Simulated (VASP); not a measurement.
## ScRu3C under changes of volume

One of the cells (13.666 Å³/atom); the others are scaled copies at fixed shape and fractional positions:

```xyz
5
Lattice="4.0882 0.0000 0.0000 0.0000 4.0882 0.0000 0.0000 0.0000 4.0882" Properties=species:S:1:pos:R:3 pbc="T T T"
Ru    2.0441    2.0441    0.0000
Ru    2.0441    0.0000    2.0441
Ru    0.0000    2.0441    2.0441
Sc    0.0000    0.0000    0.0000
C     2.0441    2.0441    2.0441
```

The cell comes from a database or a generator and needn't be the stable form of this composition.

```yaml
Program: VASP 6.6.1
Functional: PBE
Potentials_or_basis: VASP PAW PBE potentials, release 64 (Ru_pv, Sc_sv, C)
Cutoff: 520 eV
k_mesh: 7 × 7 × 7
Occupations: fermi-dirac, width 0.05 eV
Spin: no spin polarisation
```

```csv
volume (Å³/atom),energy over the lowest point (meV/atom),pressure (GPa)
12.594,55.40,20.3
12.862,27.03,13.7
13.130,9.02,7.8
13.666,0.00,-2.2
13.934,7.14,-6.4
14.201,?,?
```

What does the run at 14.201 Å³/atom give?

Energy over the lowest point 21.00 meV/atom; pressure -10.2 GPa.

Worked out: A Birch-Murnaghan fit of order 3 (a polynomial in V^(-2/3)) to the other rows has its minimum at 13.54 Å³/atom with B0 = V·E''(V) = 238 GPa and B' = 4.5. It gives 20.94 meV/atom at 14.201 Å³/atom, against the run's 21.00, and -dE/dV = -10.1 GPa, against -10.2.

Energies are extrapolated to zero smearing.

Run times: 6 timed runs behind this (PBE equation of state; inputs of 5 atoms) needed 40 to 55 s of wall time each (median 49 s), on one MPI rank of Intel Xeon Platinum 8488C (Sapphire Rapids). Launch command: `mpirun -np 1 vasp_std > vasp.out`. The hosts were shared with other jobs.
